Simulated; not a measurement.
Debugging a calculation of Mo2N

The input below was meant for crystalline Mo2N, with PBE, plane waves and PAW.

```yaml
crystal:
  lattice:
    - [-3.9684264433, 3.9684264433, 7.5589075111]
    - [3.9684264433, -3.9684264433, 7.5589075111]
    - [3.9684264433, 3.9684264433, -7.5589075111]
  atoms:
    - { symbol: Mo, position: [0.258, 0.258, 0.0] }
    - { symbol: Mo, position: [0.008, 0.508, 0.5] }
    - { symbol: Mo, position: [0.492, 0.992, 0.5] }
    - { symbol: Mo, position: [0.742, 0.742, 0.0] }
    - { symbol: "N", position: [0.0, 0.0, 0.0] }
    - { symbol: "N", position: [0.75, 0.25, 0.5] }
basis:
  ecutwfc: 420
kpoints:
  mp_grid: { grid: [4, 4, 4] }
hamiltonian:
  xc: pbe
scf:
  occupations: { method: gaussian, width: 0.1 }
  max_iter: 76
output:
  forces: true
  stress: true
  eigenvalues: true
```

Command:

```bash
dft run input.yaml --threads 1 --pin off --max-ram 2560MiB --backend cpu --events-out ev --progress --plain --runs-dir out
```

From the log (HF is the Harris–Foulkes energy, dr2 the density residual in eV):

```text
band count auto-derived: 46, from the close of a first SCF at 40 (N_el = 66.0; filled up to band 33; 40 by the electrons, moments and atoms)
Pseudopotential: Mo, paw, valence charge 14, recommended cutoff 420 eV (normal)
Pseudopotential: N, paw, valence charge 5, recommended cutoff 420 eV (normal)
Crystal: 6 atoms, lattice volume = 476.163 Å³
Basis set: ecut = 420 eV, 9365 PW (Γ), exchange–correlation on 128×128×128 points (8 copies of the dense FFT grid, shifted against one another)
Bands: 40, of which v1, the nominal top of the filled ones, is band 33 counted from 1 (32 counted from 0)
Symmetry: 16 space group operations
Space group: I41/amd (ITA 141), of the structure as read, at distance tolerance 7.8e-5 Å
k-points: 13 of 64
Initial density: superposition of atomic densities, corrected by the library's trained network
SCF iter   1: HF=-20542.568338 eV  Δρ=1.91e-2  dr2=1.77e0
SCF iter   2: HF=-20545.378077 eV  Δρ=7.66e-2  dr2=2.01e1  recentre
SCF iter   3: HF=-20542.459090 eV  Δρ=5.31e-3  dr2=1.71e-1
SCF iter   4: HF=-20542.596131 eV  Δρ=2.31e-2  dr2=1.84e0  recentre
   ...
SCF iter  12: HF=-20542.450445 eV  Δρ=1.37e-5  dr2=5.76e-7
SCF iter  13: HF=-20542.450445 eV  Δρ=9.40e-6  dr2=3.22e-7
SCF iter  14: F=-20542.450445 eV  HF=-20542.450445 eV  Δρ=3.81e-6  dr2=5.88e-8
SCF 1, on 40 bands, converged in 14 iterations: F = -20542.450445 eV; the run's SCF on all bands comes behind
The result of the SCF on 40 bands, without a stress, told ahead of the SCF on all bands, whose result is the run's:
SCF converged after 14 iterations
Free energy (F): -20542.450445 eV
E sigma→0 (E₀):  -20542.173175 eV
Entropy (-TS):   -0.554540 eV (-92.423 meV/atom)
Fermi energy:    -0.594083 eV
--- Forces (eV/Å), atoms counted from 1 ---
  atom   1  Mo     0.00000000     0.00000000    -0.50432015
  atom   2  Mo     0.00000000    -0.00000000    -0.50432015
  atom   3  Mo     0.00000000    -0.00000000     0.50432015
  atom   4  Mo     0.00000000    -0.00000000     0.50432015
  atom   5  N      0.00000000     0.00000000     0.00000000
  atom   6  N      0.00000000     0.00000000     0.00000000
```

Task: The run finished without an error. What is wrong all the same?

Result: The fault is lattice vectors in bohr read as angstrom. Every length is 1.89 times too long, so the atoms are nearly free. The cure is the vectors in angstrom.

Fix (which also takes the mesh and iteration limit of the reference run):

```diff
 crystal:
   lattice:
-    - [-3.9684264433, 3.9684264433, 7.5589075111]
-    - [3.9684264433, -3.9684264433, 7.5589075111]
-    - [3.9684264433, 3.9684264433, -7.5589075111]
+    - [-2.1, 2.1, 4.0]
+    - [2.1, -2.1, 4.0]
+    - [2.1, 2.1, -4.0]
 kpoints:
-  mp_grid: { grid: [4, 4, 4] }
+  mp_grid: { grid: [12, 12, 12] }
 scf:
-  max_iter: 76
```

Result of the mended run: a pressure of 10.62 GPa, a largest force of 0.397 eV/Å, no gap. The faulty run's energy lay 8.58 eV per atom higher.

Time of the mended run: 37 s on 1 thread of Arm Neoverse V2, with other jobs on the host, peak memory 0.55 GiB.